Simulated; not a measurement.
**SiC: how well frozen cores do**

The same cell of SiC is computed with LAPW, all electrons, frozen-core PAW and datasets made for this crystal, to set the results side by side.

Program: an electronic-structure code. Level of theory: DFT PBE, scalar-relativistic. These are calculated values, not measurements.

1 further run of the same task is left out (set aside as unsound or not needed).

**Measured values to compare with.**

From “Insight into the structural, elastic and electronic properties of a new orthorhombic 6O-SiC polytype”, 2020, pmc:7200658, for a bulk crystal of SiC: band gap 2.4 eV (indirect).

How close the calculation comes is told below.

**1. The starting structure**

Symmetry: F-43m, No. 216, cubic system. Conventional cell: a = 4.380 Å, b = 4.380 Å, c = 4.380 Å, α = 90.00°, β = 90.00°, γ = 90.00°. Around Si (site symmetry -43m) lie 4 C at 1.90 Å. C (site symmetry -43m) has 4 Si at 1.90 Å as nearest neighbours.

Structure file:

```
Si C
1.0
     0.00000    2.18987    2.18987
     2.18987    0.00000    2.18987
     2.18987    2.18987    0.00000
Si C
1 1
Direct
  0.00000 0.00000 0.00000
  0.25000 0.25000 0.25000
```

The structure (zincblende type) was typed from a prototype and relaxed by PAW; whether it is the ground state wasn't tested.

Atoms are numbered in the order of the input: Si1, C2.

**2. LAPW, all electrons**

Contents of input.yaml:

```yaml
crystal:
  lattice:
    - [0.0, 2.1898725656, 2.1898725656]
    - [2.1898725656, 0.0, 2.1898725656]
    - [2.1898725656, 2.1898725656, 0.0]
  atoms:
    - { symbol: Si, position: [0.0, 0.0, 0.0] }
    - { symbol: C, position: [0.25, 0.25, 0.25] }
kpoints:
  mp_grid: { grid: [16, 16, 16] }
  band_path:
    path:
      - [0.0, 0.0, 0.0]
      - [-0.5, -0.5, 0.0]
      - [-0.375, -0.375, 0.25]
      - [-0.375, 0.0, 0.375]
      - [0.0, 0.0, 0.0]
      - [0.0, 0.0, 0.5]
      - [-0.5, -0.25, 0.25]
      - [-0.5, -0.5, 0.0]
    npoints: 8
scf:
  occupations: { method: fermi_dirac, width: 0.08 }
hamiltonian:
  xc: pbe
  pseudopotentials: { kind: all_electron, lapw: { basis_error: 0.0005 } }
output:
  forces: true
  stress: true
  eigenvalues: true
  fatbands: true
  populations: true
  dos: { projected: true, de: 0.2, e_range: [-14, 8] }
```

The program printed:

```text
Si: projections on atomic orbitals take those of the free atom 1s2 2s2 2p6 3s2 3p2, of charge +0.00 (hamiltonian.pseudopotentials.projection_atoms)
C: projections on atomic orbitals take those of the free atom 1s2 2s2 2p2, of charge +0.00 (hamiltonian.pseudopotentials.projection_atoms)
LAPW: plane waves up to 9.937 Å⁻¹, error target 5.0e-4 eV per atom; small_component_spin mean_spin; C in spheres of 0.890 Å, 6 of its electrons in bands, Dirac shells []; Si in spheres of 1.006 Å, 12 of its electrons in bands, Dirac shells []
Engine: dft
Pseudopotentials: kind: all_electron
Pseudopotential: Si, LAPW, valence charge 12, Koelling and Harmon's equation, gaussian nucleus
Pseudopotential: C, LAPW, valence charge 6, Koelling and Harmon's equation, gaussian nucleus
Functional definition: PBE
  parameter kappa = 0.804
  parameter beta = 0.06672455060314922
  exchange = pbe_x(kappa = kappa, mu = beta*pi^2/3)
  correlation = pbe_c(beta = beta)
Crystal: 2 atoms, lattice volume = 21.003 Å³
Basis set: ecut = 376.1853598752217 eV, 331 PW (Γ), exchange–correlation at level 2
Bands: 13, of which v1, the nominal top of the filled ones, is band 9 counted from 1 (8 counted from 0)
Symmetry: 24 space group operations
Space group: F-43m (ITA 216), of the structure as read, at distance tolerance 2.8e-5 Å
k-points: 145 of 4096 (time reversal used)
Non-local potential: Si, projectors of the file, none
Non-local potential: C, projectors of the file, none
Initial density: superposition of atomic densities (chi_scale 0.1, normalization cell, long waves kept (reshape's long-wave potential 0.00 eV rms))
Initial wavefunctions: plane waves of lowest kinetic energy (no species holds an atomic orbital)
Functional: x = pbe(κ = 0.804, μ = 0.2195149727645171), c = pbe(β = 0.06672455060314922)
iter 1 solved again at ethr=2.66e-2 eV; its pass at ethr=1.00e-1 eV (dr2=4.79e0 eV) is discarded
SCF iter   1: F=—  HF=-8931.339226 eV  |F-HF|=—  |Δ(HF+E_count)|=         —  Δρ=1.38e-1  dr2=4.79e0  ethr=2.66e-2  ⟨swp⟩=2.0  Hψ=13249  notcnv=0
preconditioner: auto → none  [insulator: Δε(μ)=3.468 eV  Ē_g=14.665 eV  σ=0.080 eV  W_gap=1.00  n_scr=8 (ndim 8)  ℏωp=22.9 eV  f_vac=0.000  D(μ)=0.00/eV (n_scr^D=0)  ε∞_Penn≈3.4]
iter 2 solved again at ethr=1.08e-3 eV; its pass at ethr=2.66e-2 eV (dr2=1.94e-1 eV) is discarded
SCF iter   2: F=—  HF=-8929.643975 eV  |F-HF|=—  |Δ(HF+E_count)|=    1.70e0  Δρ=3.75e-2  dr2=1.95e-1  ethr=1.08e-3  ⟨swp⟩=2.0  Hψ=9884  notcnv=0
SCF iter   3: F=—  HF=-8929.540498 eV  |F-HF|=—  |Δ(HF+E_count)|=         —  Δρ=1.66e-2  dr2=3.62e-2  ethr=1.08e-3  ⟨swp⟩=3.0  Hψ=5626  notcnv=0
the basis was enlarged: its passes take 312.9 KiB over the memory plan, 1 of 1 planned eigensolver slots
SCF iter   4: F=—  HF=-8929.538348 eV  |F-HF|=—  |Δ(HF+E_count)|=   2.15e-3  Δρ=1.10e-3  dr2=2.12e-4  ethr=2.01e-4  ⟨swp⟩=2.0  Hψ=4923  notcnv=0
SCF iter   5: F=—  HF=-8929.538377 eV  |F-HF|=—  |Δ(HF+E_count)|=   2.91e-5  Δρ=1.88e-4  dr2=3.59e-6  ethr=1.18e-6  ⟨swp⟩=3.0  Hψ=4994  notcnv=0
SCF iter   6: F=—  HF=-8929.538384 eV  |F-HF|=—  |Δ(HF+E_count)|=   6.12e-6  Δρ=5.15e-5  dr2=3.69e-7  ethr=1.99e-8  ⟨swp⟩=3.0  Hψ=5116  notcnv=0
SCF iter   7: F=-8929.538383 eV  HF=-8929.538383 eV  |F-HF|=2.15e-9  |Δ(HF+E_count)|=   1.08e-7  Δρ=4.51e-6  dr2=2.11e-9  ethr=2.05e-9  ⟨swp⟩=3.0  Hψ=4978  notcnv=0
SCF 1 converged in 7 iterations: F = -8929.538383 eV  dr2 = 2.11e-9
NSCF: frozen V_eff on 57 k-points
SCF converged after 7 iterations
Free energy (F): -8929.538383 eV
Harris-Foulkes:  -8929.538383 eV  (|F-HF|=2.15e-9)
Internal energy: -8929.538382 eV  (E = F + TS)
E sigma→0 (E₀):  -8929.538383 eV
Entropy (-TS):   -0.000002 eV (-0.001 meV/atom)
Fermi energy:    11.321546 eV
--- Per-component energies (eV) ---
  E_band       = -1186.015890
  E_kinetic    = 8947.606268
  E_xc         = -717.217731
  E_electrostatic = -17159.926919  (all electrons and nuclei)
  E_smearing   = -0.000002  (= −TS)
  E_closure    = 0.000000  (closes the sum)
  E_atoms      = -8914.489707  (free atoms, spherical and without spin; not in F)
  Σ components = -8929.538383   (vs F -8929.538383, Δ=0.00e0)
  Basis errors (estimates in eV, not in F): energy 2.7e-4 per atom: plane waves 2.5e-4 (1.6e-4 summed), levels above the bands 2.2e-56, relativity 9.0e-9, radial functions 2.4e-5, core shells 1.0e-13; eigenvalues (radial functions only) 3.8e-6; not estimated: angular momenta, meshes, grids; target (lapw.basis_error) 5.0e-4; muffin-tin radii C 0.890 Å, Si 1.006 Å
--- Forces (eV/Å), atoms counted from 1 ---
  atom   1  Si     0.00000000    -0.00000000     0.00000000
  atom   2  C     -0.00000000     0.00000000     0.00000000
  max |Σ_I F_I| component: 4.63e-17 eV/Å
--- Stress (GPa, compression-positive) ---
        0.014062       0.000000      -0.000000
        0.000000       0.014062       0.000000
       -0.000000       0.000000       0.014062
  P = ⅓ Tr σ = 0.0141 GPa (0.141 kbar)
--- Band table (eV; the first three rows and the last of 145) ---
  k-point 0: bands = ["-253.0802", "-122.6476", "-78.6896", "-78.6896", "-78.6896", "-4.7347", "10.5531", "10.5531", "10.5531", "16.6017", "17.7538", "17.7538", "17.7538"]
  k-point 1: bands = ["-253.0802", "-122.6476", "-78.6897", "-78.6896", "-78.6896", "-4.6591", "10.1272", "10.4986", "10.4986", "16.7840", "17.8074", "17.8555", "17.8555"]
  k-point 2: bands = ["-253.0802", "-122.6475", "-78.6898", "-78.6896", "-78.6896", "-4.4336", "9.0726", "10.3525", "10.3525", "16.8741", "18.1024", "18.1024", "18.2489"]
  k-point 144: bands = ["-253.0802", "-122.6474", "-78.6907", "-78.6906", "-78.6902", "0.4368", "3.5493", "5.6327", "5.9234", "15.7405", "19.8433", "19.8703", "20.2557"]
--- Löwdin populations: 2 sites ---
  site symbol       q [e]
     0     Si     12.9616
     1      C      6.9644
  spilling = 0.003701 (of n_electrons = 20.000000)
```

Wall time 27 s (1 thread, shared host).

This run gives: pressure 0.01 GPa; gap 1.37 eV, indirect from Γ to X.

Levels at the path's labelled points, in eV from the valence-band top:

| point | band 6 | band 7 | band 8 | band 9 | band 10 | band 11 | band 12 |
| --- | --- | --- | --- | --- | --- | --- | --- |
| Γ | -15.29 | 0.00 | 0.00 | 0.00 | 6.05 | 7.20 | 7.20 |
| X | -10.34 | -7.75 | -3.16 | -3.16 | 1.37 | 4.27 | 13.84 |
| U | -10.34 | -7.24 | -5.47 | -2.57 | 3.10 | 7.68 | 11.71 |
| K | -10.34 | -7.24 | -5.47 | -2.57 | 3.10 | 7.68 | 11.71 |
| Γ | -15.29 | 0.00 | 0.00 | 0.00 | 6.05 | 7.20 | 7.20 |
| L | -11.78 | -8.45 | -1.05 | -1.05 | 5.29 | 7.16 | 7.16 |
| W | -10.12 | -7.00 | -4.92 | -4.63 | 5.19 | 9.29 | 9.32 |
| X | -10.34 | -7.75 | -3.16 | -3.16 | 1.37 | 4.27 | 13.84 |

States per cell, counted by energy window (eV from the valence-band top, on a grid of 0.20 eV):

| from | to | total | C 2p | Si 3p | Si 3s | C 2s |
| --- | --- | --- | --- | --- | --- | --- |
| -10 | -9 | 0.00 | 0.00 | 0.00 | 0.00 | 0.00 |
| -9 | -8 | 0.08 | 0.04 | 0.02 | 0.01 | 0.00 |
| -8 | -7 | 0.79 | 0.39 | 0.14 | 0.22 | 0.04 |
| -7 | -6 | 0.49 | 0.23 | 0.09 | 0.10 | 0.06 |
| -6 | -5 | 0.46 | 0.24 | 0.13 | 0.04 | 0.05 |
| -5 | -4 | 0.71 | 0.39 | 0.22 | 0.05 | 0.04 |
| -4 | -3 | 0.95 | 0.57 | 0.30 | 0.04 | 0.03 |
| -3 | -2 | 1.09 | 0.72 | 0.31 | 0.03 | 0.02 |
| -2 | -1 | 1.03 | 0.76 | 0.23 | 0.01 | 0.01 |
| -1 | 0 | 0.40 | 0.33 | 0.05 | 0.00 | 0.00 |
| 0 | 1 | 0.00 | 0.00 | 0.00 | 0.00 | 0.00 |
| 1 | 2 | 0.03 | 0.00 | 0.02 | 0.00 | 0.01 |
| 2 | 3 | 0.15 | 0.02 | 0.07 | 0.00 | 0.04 |
| 3 | 4 | 0.31 | 0.05 | 0.14 | 0.01 | 0.05 |
| 4 | 5 | 0.66 | 0.15 | 0.26 | 0.05 | 0.05 |
| 5 | 6 | 0.83 | 0.14 | 0.28 | 0.13 | 0.09 |

**3. Frozen-core PAW**

input.yaml, as its differences from that of step 2:

```diff
@@ -25,3 +25,3 @@
   xc: pbe
-  pseudopotentials: { kind: all_electron, lapw: { basis_error: 0.0005 } }
+  pseudopotentials: { kind: paw }
 output:
@@ -30,4 +30,5 @@
   eigenvalues: true
-  fatbands: true
+  efg: { contact_densities: true }
   populations: true
+  bader: true
   dos: { projected: true, de: 0.2, e_range: [-14, 8] }
```

The program printed, cut to the lines that bear on the results:

```text
[...]
Pseudopotentials: kind: paw
Pseudopotential: Si, paw, valence charge 4, recommended cutoff 420 eV (normal)
Pseudopotential: C, paw, valence charge 4, recommended cutoff 420 eV (normal)
[... 1 set-up line as earlier in the session ...]
[...]
Crystal: 2 atoms, lattice volume = 21.003 Å³
Basis set: ecut = 420 eV, 411 PW (Γ), exchange–correlation on 48×48×48 points (8 copies of the dense FFT grid, shifted against one another)
Bands: 8, of which v1, the nominal top of the filled ones, is band 4 counted from 1 (3 counted from 0)
[... 2 set-up lines as earlier in the session ...]
k-points: 145 of 4096 (time reversal used)
[...]
SCF iter   1: F=—  HF=-887.160359 eV  |F-HF|=—  |Δ(HF+E_count)|=         —  Δρ=2.41e-3  dr2=1.30e-3  ethr=1.77e-3  ⟨swp⟩=5.4  Hψ=9398  notcnv=0
[...]
       -0.000000       0.000000      -0.002184
  P = ⅓ Tr σ = -0.0022 GPa (-0.022 kbar)
--- PAW observables at the nuclei: V_zz in 10²¹ V/m², potentials from the cell's mean, atoms counted from 1 ---
  atom   1  Si V_zz =    +0.000000   η = 0.0000   by run symmetry: forbidden
            electrostatic potential = -1361.870851 V   contact ρ = 12807.048951 e/Å³
  atom   2  C  V_zz =    +0.000000   η = 0.0000   by run symmetry: forbidden
            electrostatic potential = -418.360647 V   contact ρ = 866.924868 e/Å³
--- Band table (eV; the first three rows and the last of 145) ---
  k-point 0: bands = ["-5.9945", "9.2926", "9.2926", "9.2926", "15.3323", "16.4995", "16.4995", "16.4995"]
[...]
--- Löwdin populations: 2 sites ---
  site symbol       q [e]
     0     Si      2.9560
     1      C      4.9678
  spilling = 0.009519 (of n_electrons = 8.000000)
--- Bader charges: 2 sites ---
  site symbol  charge [e]  shift [e]
     0     Si      2.7535     0.0152
     1      C     -2.7535     0.0152
  estimated error of the sums over rays = 4.3e-4 e
```

It took 19 s on 1 thread, shared host.

This run gives: pressure 0.00 GPa; gap 1.37 eV, indirect from Γ to X.

| atom | Bader charge (e) | basin volume (Å³) |
| --- | --- | --- |
| Si1 | +2.75 | 4.73 |
| C2 | -2.75 | 16.27 |

**4. Datasets made for this crystal**

input.yaml, as its differences from that of step 3:

```diff
@@ -25,3 +25,3 @@
   xc: pbe
-  pseudopotentials: { kind: paw }
+  pseudopotentials: { kind: all_electron, datasets: crystal }
 output:
@@ -31,4 +31 @@
   efg: { contact_densities: true }
-  populations: true
-  bader: true
-  dos: { projected: true, de: 0.2, e_range: [-14, 8] }
```

The program printed, cut to the lines that bear on the results:

```text
[...]
[... 1 set-up line as earlier in the session ...]
Pseudopotential: Si, paw, valence charge 12, recommended cutoff 340 eV (normal), Koelling and Harmon's equation, gaussian nucleus
Pseudopotential: C, paw, valence charge 4, recommended cutoff 340 eV (normal), Koelling and Harmon's equation, gaussian nucleus
[... 1 set-up line as earlier in the session ...]
[...]
Crystal: 2 atoms, lattice volume = 21.003 Å³
Basis set: ecut = 340 eV, 307 PW (Γ), exchange–correlation on 48×48×48 points (8 copies of the dense FFT grid, shifted against one another)
Bands: 8, of which v1, the nominal top of the filled ones, is band 4 counted from 1 (3 counted from 0)
[... 2 set-up lines as earlier in the session ...]
k-points: 145 of 4096 (time reversal used)
[...]
--- Forces (eV/Å), atoms counted from 1 ---
  atom   1  Si     0.00000000    -0.00000000     0.00000000
  atom   2  C     -0.00000000     0.00000000    -0.00000000
[...]
--- Stress (GPa, compression-positive) ---
        0.011519      -0.000000       0.000000
       -0.000000       0.011519       0.000000
        0.000000       0.000000       0.011519
  P = ⅓ Tr σ = 0.0115 GPa (0.115 kbar)
  It holds what live shells' own plane waves past their cutoff add
--- PAW observables at the nuclei: V_zz in 10²¹ V/m², potentials from the cell's mean, atoms counted from 1 ---
  atom   1  Si V_zz =    -0.000000   η = 0.0000   by run symmetry: forbidden
            electrostatic potential = -1361.695648 V   contact ρ = 12816.023909 e/Å³
  atom   2  C  V_zz =    +0.000000   η = 0.0000   by run symmetry: forbidden
            electrostatic potential = -418.376206 V   contact ρ = 867.069685 e/Å³
--- Band table (eV; the first three rows and the last of 145) ---
  k-point 0: bands = ["-4.7347", "10.5530", "10.5530", "10.5530", "16.6018", "17.7538"]
[...]
```

Wall time 12 s (1 thread, shared host).

Result: pressure 0.01 GPa; gap 1.37 eV, indirect from Γ to X.

| atom | contact density (e/Å³) |
| --- | --- |
| Si1 | 12816.02 |
| C2 | 867.0697 |

**5. The methods compared**

Highest filled and lowest empty level at the labelled points (eV from each run's valence-band top):

| point | LAPW top | LAPW bottom | PAW top | PAW bottom | crystal datasets top | crystal datasets bottom |
| --- | --- | --- | --- | --- | --- | --- |
| Γ | 0.00 | 6.05 | 0.00 | 6.04 | 0.00 | 6.05 |
| X | -3.16 | 1.37 | -3.16 | 1.37 | -3.16 | 1.37 |
| U | -2.57 | 3.10 | -2.57 | 3.10 | -2.57 | 3.10 |
| K | -2.57 | 3.10 | -2.57 | 3.10 | -2.57 | 3.10 |
| Γ | 0.00 | 6.05 | 0.00 | 6.04 | 0.00 | 6.05 |
| L | -1.05 | 5.29 | -1.05 | 5.29 | -1.05 | 5.29 |
| W | -4.63 | 5.19 | -4.63 | 5.19 | -4.63 | 5.19 |
| X | -3.16 | 1.37 | -3.16 | 1.37 | -3.16 | 1.37 |

```
          method  pressure (GPa)  gap (eV)  SCF cycles, all passes
            LAPW            0.01      1.37                       7
             PAW            0.00      1.37                       6
crystal datasets            0.01      1.37                       8
```

**6. What came out**

```
           quantity                                           value
           pressure  LAPW 0.01, PAW 0.00, crystal datasets 0.01 GPa
         gap (LAPW)                   1.37 eV, indirect from Γ to X
Bader charges (PAW)                           Si1 +2.75, C2 -2.75 e
```

What this shows: The pressure is within half a GPa of zero, so the volume is close to equilibrium at this level. The gap is 1.37 eV, indirect from Γ to X. It is the Kohn-Sham gap of a semilocal functional, which mostly lies below the gap found in experiment. A measured gap of SiC is 2.4 eV (indirect; quoted in “Insight into the structural, elastic and electronic properties of a new orthorhombic 6O-SiC polytype”, 2020, pmc:7200658); the calculated 1.37 eV misses it by -42.8 %. Semilocal functionals fall short of gaps. The calculation has no temperature and no excitons. The top eV of the valence band is mostly C 2p (83 % of the projected weight). The projection holds only the free atom's occupied shells (Si 3s, Si 3p, C 2s, C 2p in this range). In pressure, PAW differs from LAPW by -0.02 GPa and less than 0.01 eV in the gap.
